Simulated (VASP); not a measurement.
# CrCu2O2 in VASP: reference runs

Aim: a first look at CrCu2O2 with PBE, on the cell as given.

All numbers are computed with VASP 6.6.1; they aren't measurements. Logs are shortened: lines on timing, memory, paths and dates and some standing lists are left out, and cuts for length are marked.

## 1. The cell of the first run

The cell holds a slab with vacuum, 5 atoms: a = 2.973 Å, b = 2.973 Å, c = 20.700 Å, α = 90.00°, β = 90.00°, γ = 120.00°.

## 2. Single point, PBE, collinear spin, ferromagnetic start (the (0 0 1) slab of CrCuO2, cut from the database cell, not relaxed)

File INCAR:

```
SYSTEM = CrCu2O2
PREC     = Accurate       ! precision mode
ENCUT    = 520            ! plane-wave cutoff, eV
EDIFF    = 1E-7           ! SCF threshold, eV
ISMEAR   = -1             ! smearing method
SIGMA    = 0.05           ! smearing width, eV
LREAL    = .False.        ! projectors in reciprocal space
LASPH    = .True.         ! aspherical terms in the spheres
NELM     = 100            ! most SCF steps
ALGO     = Normal         ! electronic algorithm
ISIF     = 2              ! what is computed and relaxed
LWAVE    = .False.        ! write WAVECAR
LCHARG   = .True.         ! write CHGCAR
ISPIN    = 2              ! spin polarisation
MAGMOM   = 0.6 0.6 0 0 3  ! initial moments
LORBIT   = 11             ! projections on sites
LMAXMIX  = 4              ! l up to which the mixer works
LDIPOL   = .True.       
IDIPOL   = 3            
DIPOL    = 0.5 0.5 0.500
GGA      = PE             ! functional
LELF     = .True.         ! ELF
LVHAR    = .True.       
LVACPOTAV= .True.       
NBANDS   = 35             ! bands
```

File KPOINTS:

```
Automatic mesh
0
Gamma
  10 10 1
  0 0 0
```

File POSCAR:

```
CrCu2O2
1.0
    2.9734000279      0.0000000000      0.0000000000
   -1.4867000139      2.5750399597      0.0000000000
    0.0000000000      0.0000000000     20.7000000000
Cu O Cr
2 2 1
Direct
    0.6666666667      0.3333333333      0.3623188406
    0.3333333333      0.6666666667      0.6376811594
    0.6666666666      0.3333333333      0.4514701449
    0.3333333333      0.6666666667      0.5485298551
    0.0000000000      0.0000000000      0.5000000000
```

Potentials or basis: VASP PAW PBE potentials, release 64 (Cu, O, Cr_pv).

Launch:

```console
cat potpaw_PBE.64/Cu/POTCAR potpaw_PBE.64/O/POTCAR potpaw_PBE.64/Cr_pv/POTCAR > POTCAR
mpirun -np 1 vasp_std > vasp.out
```

OUTCAR:

```text
SYSTEM = CrCu2O2
   PREC = Accurate
   ENCUT = 520
   EDIFF = 1E-7
   ISMEAR = -1
   LREAL = .False.
   LASPH = .True.
   NELM = 100
   ISIF = 2
   ISPIN = 2
   LORBIT = 11
   GGA = PE

 ion  position               nearest neighbor table
   1  0.667  0.333  0.362-   3 1.85
   2  0.333  0.667  0.638-   4 1.85
   3  0.667  0.333  0.451-   1 1.85   5 1.99   5 1.99   5 1.99
   4  0.333  0.667  0.549-   2 1.85   5 1.99   5 1.99   5 1.99
   5  0.000  0.000  0.500-   4 1.99   3 1.99   4 1.99   3 1.99   3 1.99   4 1.99

  LATTYP: Found a hexagonal cell.
 ALAT       =     2.9734000279
 C/A-ratio  =     6.9617272502

  Lattice vectors:

 A1 = (   2.9734000279,   0.0000000000,   0.0000000000)
 A2 = (  -1.4867000139,   2.5750399597,   0.0000000000)
 A3 = (   0.0000000000,   0.0000000000,  20.7000000000)

Analysis of symmetry for initial positions (statically):
=====================================================================
 Subroutine PRICEL returns:
 Original cell was already a primitive cell.

 Routine SETGRP: Setting up the symmetry group for a
 hexagonal supercell.

 Subroutine GETGRP returns: Found 12 space group operations
 (whereof 12 operations were pure point group operations)
 out of a pool of 24 trial point group operations.

The static configuration has the point symmetry D_3d.

Analysis of symmetry for dynamics (positions and initial velocities):
=====================================================================
 Subroutine PRICEL returns:
 Original cell was already a primitive cell.

 Routine SETGRP: Setting up the symmetry group for a
 hexagonal supercell.

 Subroutine GETGRP returns: Found 12 space group operations
 (whereof 12 operations were pure point group operations)
 out of a pool of 24 trial point group operations.

The dynamic configuration has the point symmetry D_3d.

Analysis of structural, dynamic, and magnetic symmetry:
=====================================================================
 Subroutine PRICEL returns:
 Original cell was already a primitive cell.

 Routine SETGRP: Setting up the symmetry group for a
 hexagonal supercell.

 Subroutine GETGRP returns: Found 12 space group operations
 (whereof 12 operations were pure point group operations)
 out of a pool of 24 trial point group operations.

The overall configuration has the point symmetry D_3d.

 Subroutine INISYM returns: Found 12 space group operations
 (whereof 12 operations are pure point group operations),
[... 126 lines left out ...]
 NGX is ok and might be reduce to    24
   NGX = 11   NGY = 11   NGZ = 77

 dipolmoment           0.000000      0.000000      0.000000 electrons x Angstroem

 number of electron      45.9999971 magnetization       2.5351053

 dipolmoment           0.000000      0.000000     -0.000000 electrons x Angstroem

 Free energy of the ion-electron system (eV)
  ---------------------------------------------------
  ext. energy  EPLUGINS =         0.00000000
  ---------------------------------------------------
  free energy    TOTEN  =       -30.24267261 eV

  energy without entropy =      -30.23012453  energy(sigma->0) =      -30.23639857

 E-fermi :  -0.7773     XC(G=0):  -5.1662

 val. band max:       -0.7885202597   @ k =   0.3000   0.0000   0.0000
 cond. band min:      -0.7493968025   @ k =   0.0000   0.0000   0.0000
 fundamental gap:      0.0391234572
 Fermi energy:        -0.7772614821

 spin component 1

 k-point     1 :       0.0000    0.0000    0.0000
  band No.  band energies     occupation
      1     -45.5522      1.00000
      2     -45.4438      1.00000
      3     -45.4438      1.00000
      4     -21.2583      1.00000
      5     -19.9033      1.00000
      6      -8.7774      1.00000
[... 521 lines left out ...]
     34       8.8690      0.00000
     35       8.8843      0.00000
 Fermi energy:        -0.7772614821

 spin component 2

 k-point     1 :       0.0000    0.0000    0.0000
  band No.  band energies     occupation
      1     -42.7522      1.00000
      2     -42.6739      1.00000
      3     -42.6739      1.00000
      4     -21.2279      1.00000
      5     -19.9219      1.00000
      6      -8.4795      1.00000
[... 521 lines left out ...]
     34       8.8128      0.00000
     35       8.8305      0.00000

------------------------ aborting loop because EDIFF is reached ----------------------------------------

  FORCE on cell =-STRESS in cart. coord.  units (eV):
  Direction    XX          YY          ZZ          XY          YZ          ZX
  --------------------------------------------------------------------------------------
  -------------------------------------------------------------------------------------
  Total       -2.6184783     -2.6184783      4.2041204     -0.0000000      0.0000000     -0.0000000
  in kB      -26.4698759    -26.4698759     42.4989374     -0.0000000      0.0000000     -0.0000000
  external PRESSURE =      -3.4802715 kB  Pullay stress =       0.0000000 kB

 VOLUME and BASIS-vectors are now :
 -----------------------------------------------------------------------------
  energy-cutoff  :      520.00
  volume of cell :      158.49
      direct lattice vectors                 reciprocal lattice vectors
     2.973400028  0.000000000  0.000000000     0.336315326  0.194171744  0.000000000
    -1.486700014  2.575039960  0.000000000     0.000000000  0.388343488  0.000000000
     0.000000000  0.000000000 20.700000000     0.000000000  0.000000000  0.048309179

 POSITION                                       TOTAL-FORCE (eV/Angst)
 -----------------------------------------------------------------------------------
      1.48670      0.85835      7.50000        -0.000000     -0.000000     -1.094835
     -0.00000      1.71669     13.20000        -0.000000      0.000000      1.094835
      1.48670      0.85835      9.34543         0.000000      0.000000      0.978193
     -0.00000      1.71669     11.35457         0.000000     -0.000000     -0.978193
      0.00000      0.00000     10.35000         0.000000      0.000000      0.000000
 -----------------------------------------------------------------------------------
    total drift:                                0.000000      0.000000     -0.000000

  FREE ENERGIE OF THE ION-ELECTRON SYSTEM (eV)
  ---------------------------------------------------
  free  energy   TOTEN  =       -30.2426726067 eV

  energy  without entropy=      -30.2301245312  energy(sigma->0) =      -30.23639857

 vacuum level on the upper side and lower side of the slab         4.086         4.086

 total charge

# of ion       s       p       d       tot
------------------------------------------
    1        0.376   0.206   9.244   9.826
    2        0.376   0.206   9.244   9.826
    3        1.560   3.486   0.000   5.047
    4        1.560   3.486   0.000   5.047
    5        0.296   6.346   4.093  10.735
--------------------------------------------------
tot          4.168  13.731  22.580  40.479

 magnetization (x)

# of ion       s       p       d       tot
------------------------------------------
    1        0.004  -0.006  -0.055  -0.058
    2        0.004  -0.006  -0.055  -0.058
    3       -0.002  -0.034   0.000  -0.037
    4       -0.002  -0.034   0.000  -0.037
    5        0.028   0.024   2.636   2.687
--------------------------------------------------
tot          0.030  -0.058   2.526   2.498
```

OSZICAR:

```text
N       E                     dE             d eps       ncg     rms          rms(c)
DAV:   1     0.489020031100E+03    0.48902E+03   -0.21358E+04  2088   0.135E+03
DAV:   2     0.417637641014E+02   -0.44726E+03   -0.40832E+03  2130   0.355E+02
DAV:   3    -0.320753941617E+02   -0.73839E+02   -0.70116E+02  2588   0.160E+02
[... 31 lines left out ...]
DAV:  35    -0.302426710692E+02   -0.61501E-06   -0.11683E-08  1446   0.483E-04    0.108E-04
DAV:  36    -0.302426713009E+02   -0.23167E-06   -0.16069E-09  1446   0.374E-04    0.719E-05
DAV:  37    -0.302426719238E+02   -0.62299E-06   -0.39745E-09  1402   0.210E-04    0.376E-05
DAV:  38    -0.302426724303E+02   -0.50648E-06   -0.46035E-09  1479   0.237E-04    0.523E-05
DAV:  39    -0.302426725677E+02   -0.13733E-06   -0.13720E-09  1480   0.133E-04    0.448E-05
DAV:  40    -0.302426726067E+02   -0.39045E-07   -0.69523E-10  1388   0.996E-05
   1 F= -.30242673E+02 E0= -.30236399E+02  d E =-.125481E-01  mag=     2.5351
```

It took 3.4 min on 1 thread of Intel Xeon Platinum 8559C (Emerald Rapids), shared host; peak memory 0.41 GiB.

Results:

| Item | Value |
| --- | --- |
| Free energy | -30.2427 eV |
| Largest force | 1.095 eV/Å |
| Band gap on the k mesh | none (metal or under the smearing width) |
| Net moment | 2.54 μB per cell |
| Site moments | Cu -0.06; O -0.04; Cr +2.69 μB |
| Valence electrons inside the program's atomic spheres | Cu 9.83; O 5.05; Cr 10.73 |
| Work function of the upper face | 4.86 eV |
| Work function of the lower face | 4.86 eV |

Forces on the atoms (eV/Å):
```
Cu   0.000  0.000 -1.095
Cu   0.000  0.000  1.095
O    0.000  0.000  0.978
O    0.000  0.000 -0.978
Cr   0.000  0.000  0.000
```

Caveat: semilocal functionals often make such compounds metallic where correlation or magnetic order opens a gap, which also shifts bond lengths; only a ferromagnetic start was run, and an antiferromagnetic order may lie lower in energy.
